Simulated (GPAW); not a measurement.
A run of GPAW 26.7.0 is set up as follows.

The input run.py:

```python
from ase import Atoms
from ase.dft.bandgap import bandgap
from ase.io import write
from ase.units import Bohr, GPa
from gpaw import GPAW, PW
from gpaw.elf import elf_from_dft_calculation

atoms = Atoms(['Zn', 'Mg', 'O', 'O'],
              cell=[[3.3057012125, 0.0, 0.0],
                    [-1.6528506062, 2.8628212273, 0.0],
                    [0.0, 0.0, 5.2091]],
              scaled_positions=[[0.6666666667, 0.3333333333, 0.003184],
                                [0.3333333333, 0.6666666667, 0.49674],
                                [0.6666666667, 0.3333333333, 0.389344],
                                [0.3333333333, 0.6666666667, 0.882732]],
              pbc=True)

calc = GPAW(mode=PW(800),
            xc='PBE',
            kpts={'size': (9, 9, 5), 'gamma': True},
            occupations={'name': 'fermi-dirac', 'width': 0.05},
            nbands=30,
            convergence={'density': 1e-05, 'energy': 1e-05},
            maxiter=150,
            txt='gpaw.txt')
atoms.calc = calc
energy = atoms.get_potential_energy()
forces = atoms.get_forces()
stress = atoms.get_stress()
calc.write('gs.gpw')
write('result.traj', atoms)
print(f'Energy: {energy:.6f} eV')
print('Forces (eV/A):')
print(forces.round(4))
print('Stress (GPa):', (stress / GPa).round(3))
print('Fermi level:', round(calc.get_fermi_level(), 4), 'eV')
print(f'Gap: {bandgap(calc)[0]:.4f} eV, direct: {bandgap(calc, direct=True)[0]:.4f} eV')

# fields on the real-space grid
write('density.cube', atoms, data=calc.get_pseudo_density() * Bohr**3)
write('potential.cube', atoms, data=calc.get_electrostatic_potential())
write('elf.cube', atoms, data=elf_from_dft_calculation(calc).data)
```

Potentials or basis: GPAW PAW data sets (gpaw-data 1.2.1), pw.

The run is started by

```sh
$ OMP_NUM_THREADS=1 python run.py
```

Question: What does it give for the pressure?

Answer: -0.6 GPa.

Question: What does it give for the band gap on the k mesh?

Answer: 1.72 eV, direct.

Forces on the atoms (eV/Å):
```
Zn   0.000  0.000  0.033
Mg   0.000  0.000 -0.006
O    0.000  0.000 -0.018
O    0.000  0.000 -0.008
```

Expect the measured gap to be larger: semilocal functionals such as PBE lack the derivative discontinuity.

A run of the PBE single point behind this (4 atoms in its input) took 1.8 min on one thread of AMD EPYC 7R43 (Zen 3). The host was shared with other jobs.
